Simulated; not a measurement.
BaMgF₄: ¹³⁷Ba nuclear quadrupole resonance

Cell: a refined structure from the COD whose atoms were relaxed with PBE, the cell held.

```cif
data_BaMgF4
_symmetry_space_group_name_H-M 'Cmc2_1'
_symmetry_Int_Tables_number 36
_cell_length_a 4.1210
_cell_length_b 14.4880
_cell_length_c 5.8150
_cell_angle_alpha 90.000
_cell_angle_beta 90.000
_cell_angle_gamma 90.000
loop_
_atom_site_label
_atom_site_type_symbol
_atom_site_symmetry_multiplicity
_atom_site_Wyckoff_symbol
_atom_site_fract_x
_atom_site_fract_y
_atom_site_fract_z
Ba Ba 4 a 0.5000 0.3515 0.9613
Mg Mg 4 a 0.5000 0.9140 0.4992
F5 F 4 a 0.5000 0.8025 0.6963
F7 F 4 a 0.5000 0.8335 0.2314
F9 F 4 a 0.5000 0.9739 0.8127
F11 F 4 a 0.5000 0.4210 0.5083
```

One atom of each set is listed; the run and its k-mesh use a cell of 12 atoms with edges of 7.53, 7.53, 5.81 Å.

Method: Kohn–Sham DFT, PBE, plane waves and PAW, scalar-relativistic, 420 eV cutoff, Γ-centred 5×5×4 k-points, Fermi–Dirac smearing 0.02 eV.

¹³⁷Ba: I = 3/2, Q = 236.0 mb (year-2017 value). Static lattice, zero field.

**Question.** At which frequencies do the ¹³⁷Ba NQR lines lie?

**Answer.** For I = 3/2 there is one line, ν = (|C_Q|/2)(1 + η²/3)^½.

```tsv
site	atoms	V_zz (10²¹ V/m²)	C_Q (MHz)	η	line frequencies (MHz)
Ba	2	12.98	74.1	0.23	37.4
```

**Question.** And for ¹³⁵Ba (I = 3/2, Q = 153.0 mb) on Ba?

**Answer.** C_Q scales with Q to 48.0 MHz, with lines at 24.2 MHz.

Without spin–orbit coupling (the program notes it for Ba) the gradients can shift by some per cent, and by up to a factor of two, as the program warns.

The relaxation (5 steps) took 90 s of wall time (90 s of CPU time) and 0.6 GiB at its peak, on 1 thread of Arm Neoverse V2 (aarch64; 8 cores open to the job, memory cap 3.0 GiB, no GPU), a shared host with a load of 0.4 a core.
